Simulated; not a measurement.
**KScO2: from the listed structure to its properties**

Aim: for KScO2, find the equilibrium cell, see whether it has a gap, which orbitals make up the states near it and how charge is shared, get the carriers' masses and compare with the cell as listed.

Program: an electronic-structure code. Level of theory: DFT PBE, scalar-relativistic, plane waves, PAW. These are calculated values, not measurements.

1 further run of the same task is left out (it didn't finish).

## (1) The system as given

It takes space group R-3m (No. 166, trigonal). The conventional cell has a = 3.221 Å, b = 3.221 Å, c = 18.323 Å, α = 90.00°, β = 90.00°, γ = 120.00°. K (site symmetry -3m) has 6 O at 2.70 Å as nearest neighbours. Sc (site symmetry -3m) is surrounded by 6 O at 2.16 Å. O (site symmetry 3m) has 3 Sc at 2.16 Å and 3 K at 2.70 Å as nearest neighbours.

As a file:

```xyz
4
Lattice="1.6106 0.9299 6.1078 -1.6106 0.9299 6.1078 0.0000 -1.8598 6.1078" Properties=species:S:1:pos:R:3 pbc="T T T"
K     0.0000    0.0000    0.0000
Sc    0.0000    0.0000    9.1617
O     0.0000    0.0000   14.1792
O     0.0000    0.0000    4.1442
```

Source of the structure: the Materials Project (structure only).

## (2) Quick check of gap, pressure and forces

input.yaml

```yaml
crystal:
  lattice:
    - [1.6106128469, 0.9298877607, 6.107812312]
    - [-1.6106128469, 0.9298877607, 6.107812312]
    - [0.0, -1.8597755215, 6.107812312]
  atoms:
    - { symbol: K, position: [0.0, 0.0, 0.0] }
    - { symbol: Sc, position: [0.5, 0.5, 0.5] }
    - { symbol: O, position: [0.77382971, 0.77382971, 0.77382971] }
    - { symbol: O, position: [0.22617029, 0.22617029, 0.22617029] }
basis:
  ecutwfc: 420
kpoints:
  mp_grid: { grid: [6, 6, 6] }
hamiltonian:
  xc: pbe
scf:
  occupations: { method: gaussian, width: 0.1 }
output:
  forces: true
  stress: true
  eigenvalues: true
```

Launch:

```sh
> dft run input.yaml --threads 1 --pin off --max-ram 2560MiB --backend cpu --events-out ev --progress --plain --runs-dir out
```

What it wrote, cut to the lines that bear on the results:

```text
[...]
SCF converged after 6 iterations
Free energy (F): -4814.507406 eV
[...]
E sigma→0 (E₀):  -4814.507406 eV
Fermi energy:    9.587098 eV
[...]
--- Forces (eV/Å), atoms counted from 1 ---
  atom   1  K     -0.00000000     0.00000000    -0.00000000
  atom   2  Sc     0.00000000    -0.00000000    -0.00000000
  atom   3  O     -0.00000000     0.00000000    -0.01973130
  atom   4  O      0.00000000    -0.00000000     0.01973130
[...]
--- Stress (GPa, compression-positive) ---
        2.110102       0.000000      -0.000000
        0.000000       2.110102       0.000000
       -0.000000       0.000000       1.862478
  P = ⅓ Tr σ = 2.0276 GPa (20.276 kbar)
--- Band table (eV; the first three rows and the last of 32) ---
  k-point 0: bands = ["-39.3494", "-20.9772", "-18.1511", "-17.7581", "-17.7581", "-8.3764", "-7.6538", "-3.9827", "-3.8326", "-3.8326", "4.8227", "5.8240", "5.8240", "7.5214", "7.7522", "7.7522", "12.4640", "12.6971", "12.6971", "13.1061"]
[...]
```

Run time: 2.1 s. Hardware: 1 thread of Arm Neoverse V1, shared host; peak memory 0.33 GiB.

From the probe: pressure 2.0 GPa, largest force 0.02 eV/Å, gap on this mesh 3.67 eV. By this gap the next run takes a mesh of 9×9×9 and a smearing of 0.02 eV.

[end of part 1 of 4]
